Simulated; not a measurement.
Crystal: NiI2.

```
CELL_PARAMETERS angstrom
1.94600 1.12352 6.54467
-1.94600 1.12352 6.54467
0.00000 -2.24705 6.54467
ATOMIC_POSITIONS crystal
I 0.75000 0.75000 0.75000
I 0.25000 0.25000 0.25000
Ni 0.00000 0.00000 0.00000
```

Base run:

- Program: an electronic-structure code
- Functional: PBEsol
- Potentials or basis: all-electron LAPW, scalar-relativistic
- Cutoff: 224 eV
- Density cutoff: 895 eV
- Basis error allowed: 0.002 eV/atom
- k mesh: 8 × 8 × 8
- Occupations: fermi-dirac, width 0.05 eV
- Spin: collinear spin, ferromagnetic start
- Starting moments: [0.0, 0.0, 1.0] μB

Its results: pressure -3.4 GPa; net moment 1.92 μB per cell; site moments I +0.26; Ni +1.24 μB; largest force 1.023 eV/Å.

Question: After a change of settings the same cell gave: pressure -5.6 GPa; net moment 1.75 μB per cell; site moments I +0.24; Ni +1.13 μB; largest force 1.176 eV/Å. Which change was it?
A. potentials or basis from all-electron LAPW, scalar-relativistic to all-electron LAPW, non-relativistic
B. potentials or basis from all-electron LAPW, scalar-relativistic to all-electron PAW datasets made for the crystal
C. functional from PBEsol to r2SCAN
D. functional from PBEsol to LDA

Answer: D.

LDA binds more tightly than PBEsol, so the same cell stands under less pressure.

Caveats: forces of over 1 eV/Å show positions far from the minimum, so gaps and moduli don't describe the material at rest.

Not every run made on this cell is shown here.

Run times: 12 timed runs behind this (inputs of 3 atoms) took 22 s to 1.7 min of wall time each (median 36 s), on 4 threads of AMD EPYC 7R43 (Zen 3) or Arm Neoverse V1. For example: PBEsol band structure (5 runs), 22 to 34 s each; LDA band structure, 33 s; PBEsol single point, 38 s; r2SCAN band structure, 45 s. The times give a sense of scale, and aren't a controlled comparison. The hosts were shared, and the program was a development build.
